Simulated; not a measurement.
# SiC (Moissanite 3C) (F-43m): single point with PBEsol

Aim: the single point of SiC (Moissanite 3C) with PBEsol.

All numbers are computed with an electronic-structure code; they aren't measurements. Logs are shortened: lines on timing, memory, paths and dates and some standing lists are left out, and cuts for length are marked.

**Experimental background.**

“Insight into the structural, elastic and electronic properties of a new orthorhombic 6O-SiC polytype”, 2020, pmc:7200658 quotes, for a bulk crystal of SiC: band gap 2.4 eV (indirect).

How close the calculation comes is told below.

## Step 1: The structure

It takes space group F-43m (No. 216, cubic). Conventional cell: a = 4.358 Å, b = 4.358 Å, c = 4.358 Å, α = 90.00°, β = 90.00°, γ = 90.00°. Si (site symmetry -43m) has 4 C at 1.89 Å as nearest neighbours. Around C (site symmetry -43m) lie 4 Si at 1.89 Å.

## Step 2: Single point, PBEsol

input.yaml

```yaml
crystal:
  lattice:
    - [0.0, 2.179, 2.179]
    - [2.179, 0.0, 2.179]
    - [2.179, 2.179, 0.0]
  atoms:
    - { symbol: Si, position: [0.0, 0.0, 0.0] }
    - { symbol: C, position: [0.75, 0.75, 0.75] }
hamiltonian:
  xc: pbesol
  pseudopotentials: { kind: paw }
kpoints:
  mp_grid: { grid: [10, 10, 10] }
scf:
  occupations: { method: gaussian, width: 0.1 }
output:
  forces: true
  stress: true
  eigenvalues: true
```

Potentials or basis: built-in PAW.

Started as:

```bash
dft run input.yaml --threads 2 --pin off --max-ram 5632MiB --backend cpu --events-out ev --progress --plain --runs-dir out
```

Output:

```text
Warning: RAYON_NUM_THREADS=2 ignored (pool sized by the plan → 2); use --threads N
Engine: dft, aarch64-unknown-linux-gnu
Pseudopotentials: kind: paw
Pseudopotential: Si, paw, valence charge 4, recommended cutoff 420 eV (normal), Si.paw
Pseudopotential: C, paw, valence charge 4, recommended cutoff 420 eV (normal), C.paw
Functional definition: PBEsol
  exchange = pbesol_x
  correlation = pbesol_c
Crystal: 2 atoms, lattice volume = 20.692 Å³
Basis set: ecut = 420 eV, 411 PW (Γ), exchange–correlation on 48×48×48 points (8 copies of the dense FFT grid, shifted against one another)
Bands: 8, of which v1, the nominal top of the filled ones, is band 4 counted from 1 (3 counted from 0)
Symmetry: 24 space group operations
Space group: F-43m (ITA 216), of the structure as read, at distance tolerance 2.7e-5 Å
k-points: 47 of 1000 (time reversal used)
Non-local potential: Si, projectors of the file, l = 0: 2, l = 1: 2, l = 2: 2
Non-local potential: C, projectors of the file, l = 0: 2, l = 1: 2, l = 2: 1
PAW form: soft (Blöchl's): semilocal exchange-correlation on the pseudo side does not see the compensation charge
PAW frozen core: Si, regenerated for the run's functional, and the local potential with it (the file was generated under x = pbe(κ = 0.804, μ = 0.2195149727645171), c = pbe(β = 0.06672455060314922))
PAW frozen core: C, regenerated for the run's functional, and the local potential with it (the file was generated under x = pbe(κ = 0.804, μ = 0.2195149727645171), c = pbe(β = 0.06672455060314922))
PAW one-centre angular grid: Si, 110 points (default); XC on 64 Gauss nodes
PAW one-centre angular grid: C, 110 points (default); XC on 64 Gauss nodes
Initial density: superposition of atomic densities (neutral atoms: chi_scale 0, normalization atom), corrected by the library's trained network
Initial wavefunctions: pseudopotential atomic-orbital guess
Functional: x = pbesol(κ = 0.804, μ = 0.12345679012345678), c = pbesol(β = 0.046)
SCF iter   1: F=—  HF=-868.710913 eV  |F-HF|=—  |Δ(HF+E_count)|=         —  Δρ=8.22e-3  dr2=1.69e-2  ethr=1.77e-3  ⟨swp⟩=5.3  Hψ=3011  notcnv=0
preconditioner: auto → none  [insulator: Δε(μ)=1.138 eV  Ē_g=13.946 eV  σ=0.100 eV  W_gap=1.00  n_scr=0 (ndim 8)  ℏωp=23.1 eV  f_vac=0.000  D(μ)=0.00/eV (n_scr^D=0)  ε∞_Penn≈3.7]
SCF iter   2: F=—  HF=-868.706292 eV  |F-HF|=—  |Δ(HF+E_count)|=   4.62e-3  Δρ=2.40e-3  dr2=9.78e-4  ethr=2.11e-4  ⟨swp⟩=2.0  Hψ=845  notcnv=0
SCF iter   3: F=—  HF=-868.706021 eV  |F-HF|=—  |Δ(HF+E_count)|=   2.71e-4  Δρ=7.37e-4  dr2=7.18e-5  ethr=1.22e-5  ⟨swp⟩=2.7  Hψ=557  notcnv=0
SCF iter   4: F=—  HF=-868.706022 eV  |F-HF|=—  |Δ(HF+E_count)|=   1.08e-6  Δρ=1.02e-4  dr2=9.31e-7  ethr=8.98e-7  ⟨swp⟩=2.0  Hψ=563  notcnv=0
iter 5 did not close the SCF: its close was put off for the readings that it lacked (scf_convergence_deferred on its scf_iter line)
SCF iter   5: F=-868.706023 eV  HF=-868.706023 eV  |F-HF|=4.72e-9  |Δ(HF+E_count)|=   6.52e-7  Δρ=7.59e-6  dr2=9.77e-9  ethr=1.16e-8  ⟨swp⟩=2.1  Hψ=538  notcnv=0
SCF iter   6: F=-868.706023 eV  HF=-868.706023 eV  |F-HF|=7.62e-12  |Δ(HF+E_count)|=   2.04e-9  Δρ=1.89e-6  dr2=4.36e-10  ethr=1.22e-10  ⟨swp⟩=1.9  Hψ=1147  notcnv=0
SCF 1 converged in 6 iterations: F = -868.706023 eV  dr2 = 4.36e-10
SCF converged after 6 iterations
Free energy (F): -868.706023 eV
Harris-Foulkes:  -868.706023 eV  (|F-HF|=7.62e-12)
Internal energy: -868.706023 eV  (E = F + TS)
E sigma→0 (E₀):  -868.706023 eV
Fermi energy:    10.040162 eV
--- Per-component energies (eV) ---
  E_band       = 28.071890
  E_kinetic    = 135.250584
  E_local      = -103.791250  (includes V_loc(G=0)·N_el)
  E_nonlocal   = 51.979941
  E_hartree    = 31.535423
  E_xc         = -104.608647
  E_vxc        = -109.133574  (∫ρ·V_xc dr)
  E_paw        = -594.340965  (= ΣΔE_a)
  E_vpaw       = -9.304575  (= ΣTr[D̂ρ^β])
  E_aug_tail   = 0.000011  (compensation charges beyond the density's cutoff)
  E_ewald      = -284.783780
  E_core_change = 0.052661  (= ΣΔE_core)
  E_smearing   = -0.000000  (= −TS)
  E_closure    = 0.000000  (closes the sum)
  Σ components = -868.706023   (vs F -868.706023, Δ=0.00e0)
--- Forces (eV/Å), atoms counted from 1 ---
  atom   1  Si    -0.00000000     0.00000000     0.00000000
  atom   2  C      0.00000000    -0.00000000    -0.00000000
  max |Σ_I F_I| component: 7.40e-17 eV/Å
--- Stress (GPa, compression-positive) ---
       -0.178592       0.000000       0.000000
        0.000000      -0.178592       0.000000
        0.000000       0.000000      -0.178592
  P = ⅓ Tr σ = -0.1786 GPa (-1.786 kbar)
--- Band table (eV; the first three rows and the last of 47) ---
  k-point 0: bands = ["-6.0029", "9.4183", "9.4183", "9.4183", "15.5856", "16.6610", "16.6610", "16.6610"]
  k-point 1: bands = ["-5.8067", "8.4036", "9.2835", "9.2835", "15.8430", "16.9050", "16.9050", "16.9360"]
  k-point 2: bands = ["-5.2266", "6.2735", "8.9747", "8.9747", "15.5503", "17.2620", "17.2620", "18.1259"]
  k-point 46: bands = ["-0.7213", "2.2600", "4.5681", "4.7906", "14.0137", "17.3802", "19.3695", "20.5237"]
```

Wall time 0.6 s (2 threads of Arm Neoverse V2, shared host); peak memory 0.26 GiB.

What came out:

```
Free energy            : -868.7060 eV
Pressure               : -0.2 GPa
Band gap on the k mesh : 1.24 eV, indirect (least direct gap 4.45 eV)
```

Caveat: the PAW data sets come from PBE, with cores solved anew for the run's functional, which leaves a small shift of forces and pressure.

## Step 3: Comparison with measurements

Step 2. Against the measured gap of SiC, 2.4 eV (indirect; quoted in “Insight into the structural, elastic and electronic properties of a new orthorhombic 6O-SiC polytype”, 2020, pmc:7200658), the calculated 1.24 eV is off by -1.16 eV. The value is that of PBEsol on a finite k mesh, which can miss the band edges, without temperature or zero-point motion. Semilocal functionals fall short of measured gaps as a rule.
